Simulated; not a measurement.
Geometry optimisation: input, command and trajectory.

```yaml
crystal:
  lattice:
    - [4.7265731786, 0.0, 0.0]
    - [0.0, 4.7265731786, 0.0]
    - [0.0, 0.0, 3.2321879033]
  atoms:
    - { symbol: V, position: [0.0, 0.0, 0.0], spin: 2.54 }
    - { symbol: V, position: [0.5, 0.5, 0.5], spin: 2.54 }
    - { symbol: F, position: [0.3059917199, 0.3059917199, 0.0] }
    - { symbol: F, position: [0.1940082801, 0.8059917199, 0.5] }
    - { symbol: F, position: [0.6940082801, 0.6940082801, 0.0] }
    - { symbol: F, position: [0.8059917199, 0.1940082801, 0.5] }
basis:
  ecutwfc: 420
kpoints:
  mp_grid: { grid: [6, 6, 8] }
hamiltonian:
  xc: pbe
  hubbard: { sites: [{ species: V, l: d, u_eff: 3.25 }] }
scf:
  occupations: { method: gaussian, width: 0.02 }
output:
  forces: true
  stress: true
  eigenvalues: true
  populations: true
magnetization:
  spin_polarized: true
relax:
  adjacent_minimum: "off"
  f_tol: 0.01
  max_steps: 30
  cell: { stress_tol: 0.1, fix: [volume] }
```

```bash
dft run input.yaml --threads 1 --pin off --max-ram 2560MiB --backend cpu --events-out ev --progress --plain --runs-dir out
```

These are results of DFT PBE+U, scalar-relativistic, plane waves, PAW, not measurements.

The volume is held at 0.91 times that of the relaxed cell.

Of 4 frames 3 are shown, positions in Å and forces in eV/Å; the SCF threshold varies from step to step. Steps run on the plane waves of an earlier cell, with a Pulay correction in the pressure. The basis is chosen afresh for the last frame, the zero of the energies, and at times for earlier ones too; energy and pressure step there, also at an unchanged geometry.

```xyz
6
Lattice="4.7266 0.0000 0.0000 0.0000 4.7266 0.0000 0.0000 0.0000 3.2322" Properties=species:S:1:pos:R:3:forces:R:3 pbc="T T T" step=1 free_energy_over_end_meV_per_atom=0.18 pressure_GPa=10.47
V     0.0000    0.0000    0.0000    0.0000    0.0000    0.0000
V     2.3633    2.3633    1.6161    0.0000    0.0000    0.0000
F     1.4463    1.4463    0.0000   -0.0217   -0.0217    0.0000
F     0.9170    3.8096    1.6161    0.0217   -0.0217    0.0000
F     3.2803    3.2803    0.0000    0.0217    0.0217    0.0000
F     3.8096    0.9170    1.6161   -0.0217    0.0217    0.0000
6
Lattice="4.7199 0.0000 0.0000 0.0000 4.7199 0.0000 0.0000 0.0000 3.2414" Properties=species:S:1:pos:R:3:forces:R:3 pbc="T T T" step=2 free_energy_over_end_meV_per_atom=0.05 pressure_GPa=10.40
V     0.0000    0.0000    0.0000    0.0000    0.0000    0.0000
V     2.3599    2.3599    1.6207    0.0000    0.0000    0.0000
F     1.4453    1.4453    0.0000   -0.0153   -0.0153    0.0000
F     0.9146    3.8053    1.6207    0.0153   -0.0153    0.0000
F     3.2745    3.2745    0.0000    0.0153    0.0153    0.0000
F     3.8053    0.9146    1.6207   -0.0153    0.0153    0.0000
6
Lattice="4.7148 0.0000 0.0000 0.0000 4.7148 0.0000 0.0000 0.0000 3.2484" Properties=species:S:1:pos:R:3:forces:R:3 pbc="T T T" step=4 free_energy_over_end_meV_per_atom=0.00 pressure_GPa=10.33
V     0.0000    0.0000    0.0000    0.0000    0.0000    0.0000
V     2.3574    2.3574    1.6242    0.0000    0.0000    0.0000
F     1.4438    1.4438    0.0000    0.0021    0.0021    0.0000
F     0.9135    3.8012    1.6242   -0.0021    0.0021    0.0000
F     3.2709    3.2709    0.0000   -0.0021   -0.0021    0.0000
F     3.8012    0.9135    1.6242    0.0021   -0.0021    0.0000
```

The run took 80 s on 1 thread of Arm Neoverse V2 (shared host), peak memory 0.6 GiB.

The state reached may not be the lowest one. The program reads another magnetic order as possibly lower. Moments started parallel, and an antiferromagnetic order may lie lower.